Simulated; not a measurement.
# LaSb under changes of volume

One of the cells (34.170 Å³/atom); the others are scaled copies at fixed shape and fractional positions:

```
La Sb
1.0
     0.00000    3.24500    3.24500
     3.24500    0.00000    3.24500
     3.24500    3.24500    0.00000
La Sb
1 1
Direct
  0.00000 0.00000 0.00000
  0.50000 0.50000 0.50000
```

```yaml
Program: an electronic-structure code
Functional: HSE06
Potentials_or_basis: built-in PAW
Cutoff: "420 eV (not typed: the program's choice for these potentials)"
k_mesh: 4 × 4 × 4
Occupations: fermi-dirac, width 0.05 eV
Spin: no spin polarisation
```

```csv
volume (Å³/atom),energy over the lowest point (meV/atom),pressure (GPa)
32.120,43.62,5.5
32.803,23.54,3.9
33.487,9.98,2.5
34.170,?,?
34.853,0.00,0.0
35.537,2.48,-1.1
36.220,9.30,-2.0
```

Problem. What does the run at 34.170 Å³/atom give?

Solution. Energy over the lowest point 2.32 meV/atom; pressure 1.2 GPa.

Worked out: A Birch-Murnaghan fit of order 3 (a polynomial in V^(-2/3)) to the other rows has its minimum at 34.83 Å³/atom with B0 = V·E''(V) = 58 GPa and B' = 4.2. It gives 2.33 meV/atom at 34.170 Å³/atom, against the run's 2.32, and -dE/dV = 1.1 GPa, against 1.2.

Energies are extrapolated to zero smearing.

Caveats: all runs use coarse meshes; the magnetic or orbital state may not be the lowest; the PAW data sets come from PBE, with cores solved anew for the run's functional, which leaves a small shift of forces and pressure; the thresholds are loose for stress.

Timing: 7 timed runs behind this (HSE06 single point; inputs of 2 atoms) needed 12 to 21 s of wall time each (median 18 s), on one NVIDIA H100 GPU, with 2 threads of AMD EPYC 7R13 (Zen 3). The hosts were shared, and the program was a development build.
